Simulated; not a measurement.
## Gd on a Cu site + Cu on a Gd site in GdInCu4

Computed with a plane-wave PAW code (scalar-relativistic, PAW set soft_2): PBE, collinear spin, 420 eV cutoff, k-mesh 3×3×3.

The relaxed host crystal (no gap at this level of theory):

```cif
data_structure
_symmetry_space_group_name_H-M 'P 1'
_symmetry_Int_Tables_number 1
_cell_length_a 5.1526
_cell_length_b 5.1526
_cell_length_c 5.1526
_cell_angle_alpha 60.000
_cell_angle_beta 60.000
_cell_angle_gamma 60.000
_cell_volume 96.73
loop_
_atom_site_label
_atom_site_type_symbol
_atom_site_fract_x
_atom_site_fract_y
_atom_site_fract_z
_atom_site_occupancy
Cu1 Cu 0.62447 0.12658 0.62447 1
Cu2 Cu 0.62447 0.62447 0.12658 1
Cu3 Cu 0.62447 0.62447 0.62447 1
Cu4 Cu 0.12658 0.62447 0.62447 1
Gd1 Gd 0.00000 0.00000 0.00000 1
In1 In 0.25000 0.25000 0.25000 1
```

Supercell of 24 atoms, rows of the matrix [[-1,1,1],[-1,1,-1],[-1,-1,1]] times the cell vectors; Gd on a Cu site at (0.624, 0.127, 0.624); Cu on a Gd site at (0.000, -1.000, 1.000) in fractions of the cell above. Atoms are relaxed at the host's cell, from a start shaken by 0.03 Å near the defect.

The largest move of an atom from its ideal place is 1.6 Å, so the cell rearranged and didn't merely relax: around the ideal place of the first change lie Gd 1.47 Å, Cu 2.39 Å, Cu 2.39 Å, Cu 2.51 Å, Cu 2.78 Å, Cu 2.78 Å, against Cu 2.56 Å, Cu 2.56 Å, Cu 2.56 Å, Cu 2.59 Å, Cu 2.59 Å, Cu 2.59 Å in the perfect crystal.

```
charge  moment of the cell (μB)  gap of the cell on the mesh (eV)
     0                    28.09                              0.00
```

At charge 0 the unpaired electrons sit on atoms with moments (μB): 4 Gd of 6.90.

No formation energy is given, since most atoms moved, by that rearrangement or by a distortion of the host itself.

Relaxed cell at charge 0:

```
GdInCu4 Gd_Cu+Cu_Gd charge 0
1.0
     7.2868    0.0000    0.0000
     0.0000   -7.2868    0.0000
     0.0000    0.0000   -7.2868
Gd Cu In
4 16 4
Direct
  0.2005 0.9462 0.0531
  0.5177 0.5010 0.0067
  0.5176 0.9926 0.4982
  0.0047 0.4958 0.5035
  0.8872 0.3402 0.1140
  0.8872 0.8854 0.6592
  0.3896 0.3854 0.6140
  0.4264 0.1564 0.8428
  0.8948 0.6352 0.8921
  0.8947 0.1072 0.3641
  0.3893 0.6318 0.3674
  0.5872 0.8587 0.8738
  0.1424 0.3626 0.8802
  0.1292 0.8584 0.4146
  0.6475 0.3750 0.3765
  0.5871 0.1256 0.1406
  0.1292 0.5847 0.1409
  0.1423 0.1192 0.6365
  0.6475 0.6228 0.6243
  0.8469 0.0060 0.9935
  0.2721 0.2714 0.2794
  0.7801 0.7526 0.2466
  0.7781 0.2515 0.7477
  0.2722 0.7200 0.7279
```

Caveats: Gd without a U keeps its half-filled shell, but its 4f levels lie too near the Fermi level; open f or d shells may hold a state above the lowest; most atoms moved far, the host may distort by itself; small supercell, so energies and levels can be off by tenths of an eV; one random start near the defect, so other minima are possible.

Wall-clock times, where recorded: PBE cell relaxation (6 atoms), 29 s; PBE single point (24 atoms), 42 s; PBE relaxation (24 atoms), 21 min. They ran on 8 threads of Arm Neoverse V2. Launch command: `dft run input.yaml --threads 8 --pin off --max-ram 14336MiB --backend cpu --events-out ev --progress --plain --runs-dir out`. Each time covers all that its run computed. The machines were shared with other jobs. The program was a development build.
